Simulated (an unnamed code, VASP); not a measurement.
Given: the input of a run of the unnamed code on MgS.

File input.yaml:

```yaml
crystal:
  lattice:
    - [0.0, 2.794829947, 2.794829947]
    - [2.794829947, 0.0, 2.794829947]
    - [2.794829947, 2.794829947, 0.0]
  atoms:
    - { symbol: S, position: [0.25, 0.25, 0.25] }
    - { symbol: Mg, position: [0.0, 0.0, 0.0] }
hamiltonian:
  xc: r2scan
  pseudopotentials: { kind: paw }
kpoints:
  mp_grid: { grid: [8, 8, 8] }
scf:
  occupations: { method: fermi_dirac, width: 0.05 }
output:
  forces: true
  stress: true
  eigenvalues: true
```

Potentials or basis: unnamed-code PAW.

The run is started by

```console
$ dft run input.yaml --threads 2 --pin off --max-ram 5632MiB --backend cpu --events-out ev --progress --plain --runs-dir out
```

**Question.** Set up the same calculation for VASP 6.6.1. Potentials there: VASP PAW PBE potentials, release 64 (S, Mg).

**Answer.** As run (the cutoff follows the program's own potentials):

File POSCAR:

```
MgS
1.0
    0.0000000000      2.7948299470      2.7948299470
    2.7948299470      0.0000000000      2.7948299470
    2.7948299470      2.7948299470      0.0000000000
S Mg
1 1
Direct
    0.2500000000      0.2500000000      0.2500000000
    0.0000000000      0.0000000000      0.0000000000
```

Contents of INCAR.step1:

```
SYSTEM = MgS
  PREC = Accurate
  ENCUT = 520
  ISMEAR = -1
  SIGMA = 0.05
  LREAL = .FALSE.
  LASPH = .TRUE.
  NELM = 100
  NBANDS = 11
  GGA = PE
  ALGO = Normal
  EDIFF = 1E-4
  LWAVE = .TRUE.
  LCHARG = .FALSE.
```

Contents of INCAR.step2:

```
SYSTEM = MgS
  PREC = Accurate
  ENCUT = 520
  EDIFF = 1E-6
  ISMEAR = -1
  SIGMA = 0.05
  LREAL = .FALSE.
  LASPH = .TRUE.
  NELM = 100
  ALGO = Normal
  ISIF = 2
  LWAVE = .FALSE.
  LCHARG = .TRUE.
  METAGGA = R2SCAN
  LMIXTAU = .TRUE.
  LELF = .TRUE.
  LVHAR = .TRUE.
  NBANDS = 11
  ISTART = 1
```

The input KPOINTS:

```
Automatic mesh
0
G
  8 8 8
  0 0 0
```

Potentials or basis: VASP PAW PBE potentials, release 64 (S, Mg).

Run with:

```bash
$ cat potpaw_PBE.64/S/POTCAR potpaw_PBE.64/Mg/POTCAR > POTCAR
$ cp INCAR.step1 INCAR
$ mpirun -np 1 vasp_std > vasp.out
$ cp INCAR.step2 INCAR
$ mpirun -np 1 vasp_std > vasp.out
```

Both were run:

|  | VASP | unnamed code | unnamed code less VASP |
| --- | --- | --- | --- |
| gap on the k mesh at the Fermi level (eV) | 4.29 | 4.29 | -0.001 |
| least direct gap on the mesh (eV) | 4.34 | 4.35 | +0.012 |
| pressure (GPa) | 2.2 | 2.5 | +0.28 |

With one functional, cell and mesh, what is left measures potentials, basis and numerics. The two sets of potentials don't hold the same shells in valence.

Caveats: the PAW data sets were made with another functional, which shifts forces and pressure a little (VASP); the PAW data sets come from PBE, with cores solved anew for the run's functional, which leaves a small shift of forces and pressure (unnamed code). r2SCAN opens gaps a little over a GGA but as a rule still falls short of measured ones. A k mesh can miss the band edges.

Cost of the runs:

- unnamed code: 8.1 s of wall time on 2 threads of an Intel Xeon at 2.5 GHz (Skylake/Cascade Lake), started by `dft run input.yaml --threads 2 --pin off --max-ram 5632MiB --backend cpu --events-out ev --progress --plain --runs-dir out`.

Each time is that of a single run on a shared host, so it is rough. A run may also have computed things that aren't shown. The unnamed code was a development build. These times show the scale of the cost.
